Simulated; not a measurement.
Spin-resolved density of states of CmAs (Fm-3m)

```
Cm As
1.0
     0.00000    2.95050    2.95050
     2.95050    0.00000    2.95050
     2.95050    2.95050    0.00000
Cm As
1 1
Direct
  0.50000 0.50000 0.50000
  0.00000 0.00000 0.00000
```

Geometry: a structure as deposited in COD; nothing is relaxed.

Settings: r²SCAN, 10×10×10 k mesh, Fermi–Dirac smearing of 0.03 eV. LAPW is all-electron LAPW. Site moments are integrated in spheres about the atoms. Start moments (μB): Cm1 7. DFT+U (Dudarev's form): U = 6.0 eV on Cm f.

**Question.** Give the density of states by spin, smoothed by a Gaussian of 0.15 eV.

**Answer.** 
```json
{"E − E_F (eV)": "-7.00", "majority (states/eV/cell)": "0.56", "minority (states/eV/cell)": "0.00"}
{"E − E_F (eV)": "-6.75", "majority (states/eV/cell)": "8.69", "minority (states/eV/cell)": "0.00"}
{"E − E_F (eV)": "-6.50", "majority (states/eV/cell)": "15.61", "minority (states/eV/cell)": "0.00"}
{"E − E_F (eV)": "-6.25", "majority (states/eV/cell)": "3.08", "minority (states/eV/cell)": "0.00"}
{"E − E_F (eV)": "-6.00", "majority (states/eV/cell)": "0.06", "minority (states/eV/cell)": "0.00"}
{"E − E_F (eV)": "-5.75", "majority (states/eV/cell)": "0.00", "minority (states/eV/cell)": "0.00"}
{"E − E_F (eV)": "-5.50", "majority (states/eV/cell)": "0.00", "minority (states/eV/cell)": "0.00"}
{"E − E_F (eV)": "-5.25", "majority (states/eV/cell)": "0.00", "minority (states/eV/cell)": "0.00"}
{"E − E_F (eV)": "-5.00", "majority (states/eV/cell)": "0.01", "minority (states/eV/cell)": "0.00"}
{"E − E_F (eV)": "-4.75", "majority (states/eV/cell)": "0.07", "minority (states/eV/cell)": "0.00"}
{"E − E_F (eV)": "-4.50", "majority (states/eV/cell)": "0.17", "minority (states/eV/cell)": "0.06"}
{"E − E_F (eV)": "-4.25", "majority (states/eV/cell)": "0.29", "minority (states/eV/cell)": "0.18"}
{"E − E_F (eV)": "-4.00", "majority (states/eV/cell)": "0.48", "minority (states/eV/cell)": "0.33"}
{"E − E_F (eV)": "-3.75", "majority (states/eV/cell)": "0.59", "minority (states/eV/cell)": "0.54"}
{"E − E_F (eV)": "-3.50", "majority (states/eV/cell)": "0.63", "minority (states/eV/cell)": "0.64"}
{"E − E_F (eV)": "-3.25", "majority (states/eV/cell)": "0.57", "minority (states/eV/cell)": "0.66"}
{"E − E_F (eV)": "-3.00", "majority (states/eV/cell)": "0.42", "minority (states/eV/cell)": "0.56"}
{"E − E_F (eV)": "-2.75", "majority (states/eV/cell)": "0.37", "minority (states/eV/cell)": "0.40"}
{"E − E_F (eV)": "-2.50", "majority (states/eV/cell)": "0.91", "minority (states/eV/cell)": "0.33"}
{"E − E_F (eV)": "-2.25", "majority (states/eV/cell)": "1.91", "minority (states/eV/cell)": "0.99"}
{"E − E_F (eV)": "-2.00", "majority (states/eV/cell)": "1.69", "minority (states/eV/cell)": "2.29"}
{"E − E_F (eV)": "-1.75", "majority (states/eV/cell)": "1.14", "minority (states/eV/cell)": "1.86"}
{"E − E_F (eV)": "-1.50", "majority (states/eV/cell)": "0.87", "minority (states/eV/cell)": "1.23"}
{"E − E_F (eV)": "-1.25", "majority (states/eV/cell)": "0.66", "minority (states/eV/cell)": "0.90"}
{"E − E_F (eV)": "-1.00", "majority (states/eV/cell)": "0.48", "minority (states/eV/cell)": "0.61"}
{"E − E_F (eV)": "-0.75", "majority (states/eV/cell)": "0.35", "minority (states/eV/cell)": "0.29"}
{"E − E_F (eV)": "-0.50", "majority (states/eV/cell)": "0.20", "minority (states/eV/cell)": "0.10"}
{"E − E_F (eV)": "-0.25", "majority (states/eV/cell)": "0.12", "minority (states/eV/cell)": "0.02"}
{"E − E_F (eV)": "0.00", "majority (states/eV/cell)": "0.11", "minority (states/eV/cell)": "0.01"}
{"E − E_F (eV)": "0.25", "majority (states/eV/cell)": "0.13", "minority (states/eV/cell)": "0.03"}
{"E − E_F (eV)": "0.50", "majority (states/eV/cell)": "0.16", "minority (states/eV/cell)": "0.07"}
{"E − E_F (eV)": "0.75", "majority (states/eV/cell)": "0.22", "minority (states/eV/cell)": "0.12"}
{"E − E_F (eV)": "1.00", "majority (states/eV/cell)": "0.28", "minority (states/eV/cell)": "0.17"}
{"E − E_F (eV)": "1.25", "majority (states/eV/cell)": "0.36", "minority (states/eV/cell)": "0.21"}
{"E − E_F (eV)": "1.50", "majority (states/eV/cell)": "0.40", "minority (states/eV/cell)": "0.26"}
{"E − E_F (eV)": "1.75", "majority (states/eV/cell)": "0.44", "minority (states/eV/cell)": "0.32"}
{"E − E_F (eV)": "2.00", "majority (states/eV/cell)": "0.51", "minority (states/eV/cell)": "0.41"}
{"E − E_F (eV)": "2.25", "majority (states/eV/cell)": "0.62", "minority (states/eV/cell)": "0.50"}
{"E − E_F (eV)": "2.50", "majority (states/eV/cell)": "0.66", "minority (states/eV/cell)": "0.56"}
{"E − E_F (eV)": "2.75", "majority (states/eV/cell)": "0.68", "minority (states/eV/cell)": "0.61"}
{"E − E_F (eV)": "3.00", "majority (states/eV/cell)": "0.73", "minority (states/eV/cell)": "0.63"}
{"E − E_F (eV)": "3.25", "majority (states/eV/cell)": "0.91", "minority (states/eV/cell)": "0.64"}
{"E − E_F (eV)": "3.50", "majority (states/eV/cell)": "1.22", "minority (states/eV/cell)": "0.68"}
{"E − E_F (eV)": "3.75", "majority (states/eV/cell)": "1.38", "minority (states/eV/cell)": "1.06"}
{"E − E_F (eV)": "4.00", "majority (states/eV/cell)": "1.61", "minority (states/eV/cell)": "1.62"}
{"E − E_F (eV)": "4.25", "majority (states/eV/cell)": "1.74", "minority (states/eV/cell)": "2.91"}
{"E − E_F (eV)": "4.50", "majority (states/eV/cell)": "0.95", "minority (states/eV/cell)": "5.35"}
```
Site moments (μB): Cm1 7.05, As2 -0.16. Cell moment 7.00 μB.

Löwdin populations of d and f shells (filled inner shells left out):

```
 shell    up  down
Cm1 6d  1.22  0.95
Cm1 5f  6.99  0.05
```

Further occupied bands lie below the window, the nearest with its top at -9.7 eV.

Spin–orbit coupling is left out although heavy atoms are present. In at least one run the program's final test of stability wasn't made or came to no verdict. With open f shells a run can end in a state that isn't the lowest. The state reached may lie above the lowest one, so it isn't offered as the ground state. None of this fixes the real material's magnetic order: only patterns that fit the cell were computed, at zero temperature, with a functional that can overstate moments.

Timing: the run behind this (2 atoms in its input) took 26 s on 2 threads of Intel Xeon Platinum 8488C (Sapphire Rapids), with a peak memory of 0.79 GiB. The command was `dft run input.yaml --threads 2 --pin off --max-ram 5120MiB --backend cpu --events-out ev --progress --plain --runs-dir out`. The host was shared, so the time is rough. The program was a development build.
